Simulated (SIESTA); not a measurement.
The system is TaF3.

```
Ta F
1.0
     3.90120    0.00000    0.00000
     0.00000    3.90120    0.00000
     0.00000    0.00000    3.90120
Ta F
1 3
Direct
  0.00000 0.00000 0.00000
  0.00000 0.00000 0.50000
  0.00000 0.50000 0.00000
  0.50000 0.00000 0.00000
```

Base run:

* Program: SIESTA 5.4.2
* Functional: VV10
* Potentials or basis: PseudoDojo 0.4 standard (PBE files)
* Basis: DZP (energy shift 0.003 Ry; two zetas on semicore shells)
* Grid cutoff: 800 Ry
* Energy shift: 0.003 Ry
* k mesh: 7 × 7 × 7
* Occupations: fermi-dirac, width 0.05 eV
* Spin: no spin polarisation

Its results: band gap on the k mesh none (metal or under the smearing width); pressure 29.9 GPa.

After a change of settings the same cell gave: band gap on the k mesh none (metal or under the smearing width); pressure 28.0 GPa. Which change was it?
A. functional from VV10 to optB88-vdW
B. functional from VV10 to vdW-DF-cx
C. functional from VV10 to vdW-DF
D. functional from VV10 to vdW-DF-C09

A.

Caveats: short orbitals over semicore shells can move pressures by several GPa; the potentials were made for another functional, which shifts forces and pressure; the basis of atomic orbitals isn't converged, which shifts pressures, moduli and gaps; the pressure on the cell as given is tens of GPa (some runs); the non-local part is tabulated coarsely and may be off by about a percent (some runs).

Time and hardware: 7 timed runs behind this (inputs of 4 atoms) took 43 to 91 s of wall time each (median 77 s), on one thread of Intel Xeon Platinum 8488C (Sapphire Rapids). Of these: PBE single point, 43 s; VV10 single point, 73 s; vdW-DF-C09 single point, 76 s; vdW-DF single point, 77 s; optB88-vdW single point, 80 s; vdW-DF-cx single point, 86 s. Each time covers all that its run computed. The hosts were shared, so the times are rough.
